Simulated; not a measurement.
**Mg2Ge: the effect of functional**

The system is Mg2Ge.

```xyz
3
Lattice="0.0000 3.2515 3.2515 3.2515 0.0000 3.2515 3.2515 3.2515 0.0000" Properties=species:S:1:pos:R:3 pbc="T T T"
Ge    0.0000    0.0000    0.0000
Mg    4.8773    4.8773    4.8773
Mg    1.6258    1.6258    1.6258
```

The cell isn't the ideal one: volume scaled by 1.06.

Alike in all runs:

| Item | Value |
| --- | --- |
| Program | unnamed code |
| Task | single point |
| Potentials or basis | all-electron LAPW, scalar-relativistic |
| Basis error allowed | 0.002 eV/atom |
| k mesh | 7 × 7 × 7 |
| Occupations | fermi-dirac, width 0.05 eV |
| Spin | no spin polarisation |

| functional | cutoff | gap on the mesh (eV) | pressure (GPa) |
| --- | --- | --- | --- |
| LDA | 169 eV (chosen from the basis error) | 0.32 | -4.7 |
| PBEsol | 168 eV (chosen from the basis error) | 0.27 | -3.0 |
| r2SCAN | 168 eV (chosen from the basis error) | ? | ? |

Problem. What does the run with functional r2SCAN give?

Solution. gap on the mesh 0.62 eV; pressure -3.1 GPa.

Caveats: an odd mesh through Γ misses points on the zone boundary, where band edges often lie.

Wall time of the runs with 3 atoms in the input: LDA single point, 1.7 s; PBEsol single point, 1.7 s; r2SCAN single point, 1.9 s. They ran on 2 threads of Intel Xeon 6975P-C (Granite Rapids). This isn't a like-for-like benchmark. The hosts were shared, and the program was a development build.
